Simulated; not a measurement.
**ZnSe (Stilleite): the effect of functional**

The system is ZnSe (Stilleite).

```
CELL_PARAMETERS angstrom
0.00000 2.77595 2.77595
2.77595 0.00000 2.77595
2.77595 2.77595 0.00000
ATOMIC_POSITIONS crystal
Se 0.75000 0.75000 0.75000
Zn 0.00000 0.00000 0.00000
```

The cell isn't the ideal one: volume scaled by 0.94.

Alike in all runs:

```yaml
Program: an electronic-structure code
Task: single point
Potentials_or_basis: all-electron LAPW, scalar-relativistic
Basis_error_allowed: 0.001 eV/atom
k_mesh: 8 × 8 × 8
Occupations: fermi-dirac, width 0.05 eV
Spin: no spin polarisation
```

| functional | cutoff | gap on the mesh (eV) | pressure (GPa) |
| --- | --- | --- | --- |
| LDA | 328 eV (chosen from the basis error) | 1.29 | 0.6 |
| PBEsol | 328 eV (chosen from the basis error) | 1.42 | 3.2 |
| r2SCAN | 327 eV (chosen from the basis error) | ? | ? |

Task: What does the run with functional r2SCAN give?

Result: gap on the mesh 2.14 eV; pressure 4.6 GPa.

Wall-clock times with 2 atoms in the input: LDA single point, 26 s; PBEsol single point, 26 s; r2SCAN single point, 33 s. They ran on one thread of Intel Xeon at 2.5 GHz (Skylake/Cascade Lake). Each time covers all that its run computed. The hosts were shared, and the program was a development build.
